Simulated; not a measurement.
**One run on NiPt (P4/mmm): spiral at q = 0**

Level of theory: DFT, PBE, all-electron LAPW, scalar-relativistic.

Command: `dft run input.yaml --threads 2 --pin off --max-ram 5120MiB --backend cpu --events-out ev --progress --plain --runs-dir out`

```yaml
crystal:
  lattice:
    - [2.7099397941, 0.0, 0.0]
    - [0.0, 2.7099397941, 0.0]
    - [0.0, 0.0, 3.57832]
  atoms:
    - { symbol: Ni, position: [0.5, 0.5, 0.5], spin: 0.6, spin_axis: [1.0, 0.0, 0.0] }
    - { symbol: Pt, position: [0.0, 0.0, 0.0], spin: 0.3, spin_axis: [1.0, 0.0, 0.0] }
magnetization:
  noncollinear: true
  spin_spiral: { q: [0.0, 0.0, 0.0] }
kpoints:
  mp_grid: { grid: [9, 9, 12] }
scf:
  occupations: { method: fermi_dirac, width: 0.1 }
  lower_state_search: "off"
hamiltonian:
  xc: pbe
  pseudopotentials: { kind: all_electron, lapw: { basis_error: 0.001 } }
output:
  eigenvalues: false
```

Log:

```
settings of this run that can trade accuracy for cost: output.eigenvalues: false. Do not mix this run's numbers with those of runs without the same settings; the input reference describes each key
LAPW: plane waves up to 8.742 Å⁻¹, error target 1.0e-3 eV per atom; small_component_spin mean_spin; Ni in spheres of 1.278 Å, 18 of its electrons in bands, Dirac shells []; Pt in spheres of 1.343 Å, 42 of its electrons in bands, Dirac shells [] (how accurate: hamiltonian.pseudopotentials.lapw.basis_error, Limitations)
Engine: dft
Pseudopotentials: kind: all_electron
Pseudopotential: Ni, LAPW, valence charge 18, lapw/all_electron/scalar/gaussian/Ni, Koelling and Harmon's equation, gaussian nucleus
Pseudopotential: Pt, LAPW, valence charge 42, lapw/all_electron/scalar/gaussian/Pt, Koelling and Harmon's equation, gaussian nucleus
Functional definition: PBE
  parameter kappa = 0.804
  parameter beta = 0.06672455060314922
  exchange = pbe_x(kappa = kappa, mu = beta*pi^2/3)
  correlation = pbe_c(beta = beta)
Crystal: 2 atoms, lattice volume = 26.278 Å³
Basis set: ecut = 291.19747872757324 eV, 309 PW (Γ), exchange–correlation at level 2
Bands: 72, of which v1, the nominal top of the filled ones, is band 60 counted from 1 (59 counted from 0)
Symmetry: 16 space group operations
k-points: 105 of 972
Spin spiral: q = (0, 0, 0) of the reciprocal vectors; moments are told in the frame that turns with it, a site's in that at the site
Non-local potential: Ni, projectors of the file, none
Non-local potential: Pt, projectors of the file, none
Initial density: superposition of atomic densities (chi_scale 0.1, normalization cell)
Starting moments: Σ|m| = 0.9 μB on 2 of 2 sites
Initial wavefunctions: plane waves of lowest kinetic energy (no species holds an atomic orbital)
Functional: x = pbe(κ = 0.804, μ = 0.2195149727645171), c = pbe(β = 0.06672455060314922)
iter 1 solved again at ethr=1.35e-2 eV; its pass at ethr=1.00e-1 eV (dr2=8.11e0 eV) is discarded
SCF iter   1: F=—  HF=-542343.424204 eV  |F-HF|=—  |Δ(HF+E_count)|=         —  Δρ=1.26e-1  dr2=8.11e0  dr2_m=6.02e-2  ethr=1.35e-2  |M|=3.46e-1 ∫|m|=3.66e-1 μB  β_m=0.30  ⟨swp⟩=2.0  Hψ=48000  notcnv=0
preconditioner: auto → Kerker (q_TF=auto, 3.131 Å⁻¹)  [metal: Δε(μ)=0.007 eV  Ē_g=11.986 eV  σ=0.100 eV  W_gap=0.02  n_scr=14 (ndim 8)  ℏωp=32.4 eV  f_vac=0.000  D(μ)=2.80/eV (n_scr^D=36)]
spin=Noncollinear: Kerker preconditioning applied to the charge; magnetization (m_x, m_y, m_z) channels mix plain (no charge-response kernel on spin).
SCF iter   2: F=—  HF=-542344.397448 eV  |F-HF|=—  |Δ(HF+E_count)|=   9.73e-1  Δρ=1.15e-1  dr2=5.94e0  dr2_m=2.97e-2  ethr=1.35e-2  |M|=7.91e-1 ∫|m|=8.11e-1 μB  β_m=0.30  ⟨swp⟩=2.2  Hψ=22006  notcnv=0
SCF iter   3: F=—  HF=-542340.659412 eV  |F-HF|=—  |Δ(HF+E_count)|=    3.74e0  Δρ=4.38e-2  dr2=1.06e0  dr2_m=1.38e-2  ethr=9.89e-3  |M|=4.94e-1 ∫|m|=5.23e-1 μB  β_m=0.30  ⟨swp⟩=2.0  Hψ=20607  notcnv=0
iter 4 solved again at ethr=8.98e-5 eV; its pass at ethr=1.76e-3 eV (dr2=5.39e-2 eV) is discarded
SCF iter   4: F=—  HF=-542340.429154 eV  |F-HF|=—  |Δ(HF+E_count)|=   2.30e-1  Δρ=9.87e-3  dr2=5.39e-2  dr2_m=4.70e-4  ethr=8.98e-5  |M|=6.09e-1 ∫|m|=6.44e-1 μB  β_m=0.30  ⟨swp⟩=2.0  Hψ=37203  notcnv=0
[...]
the basis was enlarged: its passes take 11.4 MiB over the memory plan, 2 of 2 planned eigensolver slots
[...]
spin-set hold released at iteration 15 (site moments' squared step at or under half its running peak, from the soft ceiling on): the magnetisation degrees of freedom join the quasi-Newton model from the next iteration; the mixer history was flushed
SCF iter  16: F=—  HF=-542340.418620 eV  |F-HF|=—  |Δ(HF+E_count)|=   2.16e-5  Δρ=5.60e-4  dr2=1.31e-6  dr2_m=1.89e-5  ethr=6.79e-9  |M|=8.52e-1 ∫|m|=9.32e-1 μB  β_m=0.58  ⟨swp⟩=2.0  Hψ=22141  notcnv=0
SCF iter  17: F=—  HF=-542340.419484 eV  |F-HF|=—  |Δ(HF+E_count)|=   8.64e-4  Δρ=2.03e-3  dr2=2.06e-3  dr2_m=1.13e-4  ethr=2.18e-9  |M|=8.75e-1 ∫|m|=9.56e-1 μB  β_m=0.06  ⟨swp⟩=3.3  Hψ=24561  notcnv=0  recentre
SCF iter  18: F=—  HF=-542340.418657 eV  |F-HF|=—  |Δ(HF+E_count)|=   8.27e-4  Δρ=4.53e-4  dr2=4.97e-6  dr2_m=1.24e-5  ethr=2.18e-9  |M|=8.57e-1 ∫|m|=9.38e-1 μB  β_m=0.17  ⟨swp⟩=3.3  Hψ=24509  notcnv=0
SCF iter  19: F=—  HF=-542340.418726 eV  |F-HF|=—  |Δ(HF+E_count)|=   6.95e-5  Δρ=1.96e-4  dr2=3.79e-8  dr2_m=2.32e-6  ethr=2.18e-9  |M|=8.75e-1 ∫|m|=9.58e-1 μB  β_m=0.50  ⟨swp⟩=3.0  Hψ=24364  notcnv=0
SCF iter  20: F=—  HF=-542340.418740 eV  |F-HF|=—  |Δ(HF+E_count)|=   1.35e-5  Δρ=5.79e-5  dr2=1.96e-6  dr2_m=5.32e-8  ethr=6.32e-11  |M|=8.88e-1 ∫|m|=9.73e-1 μB  β_m=0.46  ⟨swp⟩=3.7  Hψ=25641  notcnv=0
SCF iter  21: F=—  HF=-542340.418740 eV  |F-HF|=—  |Δ(HF+E_count)|=   2.05e-7  Δρ=3.35e-5  dr2=6.87e-7  dr2_m=1.62e-8  ethr=6.32e-11  |M|=8.87e-1 ∫|m|=9.72e-1 μB  β_m=0.60  ⟨swp⟩=3.0  Hψ=23131  notcnv=0
SCF iter  22: F=—  HF=-542340.418740 eV  |F-HF|=—  |Δ(HF+E_count)|=   1.86e-9  Δρ=1.59e-5  dr2=1.62e-7  dr2_m=3.79e-9  ethr=6.32e-11  |M|=8.86e-1 ∫|m|=9.71e-1 μB  β_m=0.61  ⟨swp⟩=2.0  Hψ=22143  notcnv=0
SCF iter  23: F=-542340.418740 eV  HF=-542340.418740 eV  |F-HF|=1.29e-8  |Δ(HF+E_count)|=   1.90e-8  Δρ=5.97e-6  dr2=2.33e-8  dr2_m=2.11e-10  ethr=6.32e-11  |M|=8.86e-1 ∫|m|=9.72e-1 μB  ⟨swp⟩=2.0  Hψ=22139  notcnv=0
SCF 1 converged in 23 iterations: F = -542340.418740 eV  dr2 = 2.33e-8
SCF converged after 23 iterations
Magnetization: |M| = 0.8864 μB,  M = (+0.8864, +0.0000, +0.0000) μB
Absolute magnetization: 0.9716 μB (∫|m|)
  site 0: m = (+0.6336, +0.0000, +0.0000) μB, |m| = 0.6336 μB  (R = 1.28 Å)
  site 1: m = (+0.2821, +0.0000, +0.0000) μB, |m| = 0.2821 μB  (R = 1.34 Å)
Free energy (F): -542340.418740 eV
Harris-Foulkes:  -542340.418740 eV  (|F-HF|=1.29e-8)
Internal energy: -542340.322218 eV  (E = F + TS)
E sigma→0 (E₀):  -542340.370479 eV
Entropy (-TS):   -0.096521 eV (-48.261 meV/atom)
Fermi energy:    24.094300 eV
--- Per-component energies (eV) ---
  E_band       = -3684.452997
  E_kinetic    = 610936.930629
  E_xc         = -11425.181174
  E_electrostatic = -1141852.071674  (all electrons and nuclei)
  E_smearing   = -0.096521  (= −TS)
  E_closure    = 0.000000  (closes the sum)
  E_atoms      = -542326.973735  (free atoms, spherical and without spin; not in F)
  Σ components = -542340.418740   (vs F -542340.418740, Δ=0.00e0)
  Basis errors (estimates in eV, not in F): energy 2.7e-4 per atom: plane waves 2.1e-4 (1.1e-4 summed), levels above the bands 2.3e-45, relativity 3.6e-8, radial functions 6.5e-5, core shells 2.7e-7; eigenvalues (radial functions only) 1.4e-6; not estimated: angular momenta, meshes, grids; target (lapw.basis_error) 1.0e-3; muffin-tin radii Ni 1.278 Å, Pt 1.343 Å
settings of this run that can trade accuracy for cost: output.eigenvalues: false. Do not mix this run's numbers with those of runs without the same settings; the input reference describes each key
```

Site moments (μB): Ni1 0.63, Pt2 0.28. Cell moment 0.89 μB in the turning frame.

The runs typed with the search for lower states off end where their start leads. Spin–orbit coupling is left out although heavy atoms are present. The magnetic state is the one that this cell and start allow. It needn't be the compound's measured order, which may need a larger cell or be absent.

It took 4.9 min on 2 threads of Intel(R) Xeon(R) Platinum 8488C (Sapphire Rapids), on a shared host, peak memory 1.3 GiB.
